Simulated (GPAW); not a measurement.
A calculation with GPAW 26.7.0 of ScAl (ASE script, structure typed inline):

The input run.py:

```python
from ase import Atoms
from ase.dft.bandgap import bandgap
from ase.io import write
from ase.units import Bohr, GPa
from gpaw import GPAW, PW
from gpaw.elf import elf_from_dft_calculation

atoms = Atoms(['Sc', 'Al'],
              cell=[[3.37034897, 0.0, 0.0],
                    [0.0, 3.37034897, 0.0],
                    [0.0, 0.0, 3.37034897]],
              scaled_positions=[[0.5, 0.5, 0.5],
                                [0.0, 0.0, 0.0]],
              pbc=True)

calc = GPAW(mode=PW(600),
            xc='PBE',
            kpts={'size': (8, 8, 8), 'gamma': True},
            occupations={'name': 'fermi-dirac', 'width': 0.05},
            nbands=17,
            convergence={'density': 1e-05, 'energy': 1e-05},
            maxiter=150,
            txt='gpaw.txt')
atoms.calc = calc
energy = atoms.get_potential_energy()
forces = atoms.get_forces()
stress = atoms.get_stress()
calc.write('gs.gpw')
write('result.traj', atoms)
print(f'Energy: {energy:.6f} eV')
print('Forces (eV/A):')
print(forces.round(4))
print('Stress (GPa):', (stress / GPa).round(3))
print('Fermi level:', round(calc.get_fermi_level(), 4), 'eV')
print(f'Gap: {bandgap(calc)[0]:.4f} eV, direct: {bandgap(calc, direct=True)[0]:.4f} eV')

# fields on the real-space grid
write('density.cube', atoms, data=calc.get_pseudo_density() * Bohr**3)
write('potential.cube', atoms, data=calc.get_electrostatic_potential())
write('elf.cube', atoms, data=elf_from_dft_calculation(calc).data)
```

Potentials or basis: GPAW PAW data sets (gpaw-data 1.2.1), pw.

Command:

```bash
$ OMP_NUM_THREADS=1 python run.py
```

The cell comes from a database or a generator and needn't be the stable form of this composition.

Q: Write the same calculation in another form: native input, structure from a P1 CIF.

A: As run:

run.py

```python
from ase.io import read
from gpaw import PW
from gpaw.dft import DFT

atoms = read('ScAl.cif')

dft = DFT(atoms,
          mode=PW(600),
          xc='PBE',
          kpts={'size': (8, 8, 8), 'gamma': True},
          occupations={'name': 'fermi-dirac', 'width': 0.05},
          nbands=17,
          convergence={'density': 1e-05, 'energy': 1e-05},
          maxiter=150,
          txt='gpaw.txt')
print(f'Energy: {dft.calculate_energy():.6f} eV')
print('Forces (eV/A):')
print(dft.calculate_forces().round(4))
print('Stress (eV/A^3):', dft.calculate_stress().round(6))
dft.write_gpw_file('gs.gpw')
```

Contents of ScAl.cif:

```cif
data_ScAl
_cell_length_a 3.37034897
_cell_length_b 3.37034897
_cell_length_c 3.37034897
_cell_angle_alpha 90.00000000
_cell_angle_beta 90.00000000
_cell_angle_gamma 90.00000000
_space_group_name_H-M_alt 'P1'
_space_group_name_Hall 'P 1'
_space_group_IT_number 1
loop_
_space_group_symop_operation_xyz
'x,y,z'
loop_
_atom_site_label
_atom_site_type_symbol
_atom_site_symmetry_multiplicity
_atom_site_Wyckoff_symbol
_atom_site_fract_x
_atom_site_fract_y
_atom_site_fract_z
_atom_site_occupancy
Sc1 Sc 1 a 0.5000000000 0.5000000000 0.5000000000 1
Al1 Al 1 a 0.0000000000 0.0000000000 0.0000000000 1
```

Potentials or basis: GPAW PAW data sets (gpaw-data 1.2.1), pw.

The run is started by

```sh
$ OMP_NUM_THREADS=1 python run.py
```

Both were run:

|  | ASE script, structure typed inline | native input, structure from a P1 CIF |
| --- | --- | --- |
| Pressure | 0.5 GPa | 0.5 GPa |
| Band gap on the k mesh | none (metal or under the smearing width) | none (metal or under the smearing width) |

Keys that steer only the numerical path or the files written may differ.

Two timed runs behind this (PBE single point; inputs of 2 atoms) needed 11 s of wall time each, on one thread of Arm Neoverse V1. The hosts were shared, so the times are rough.
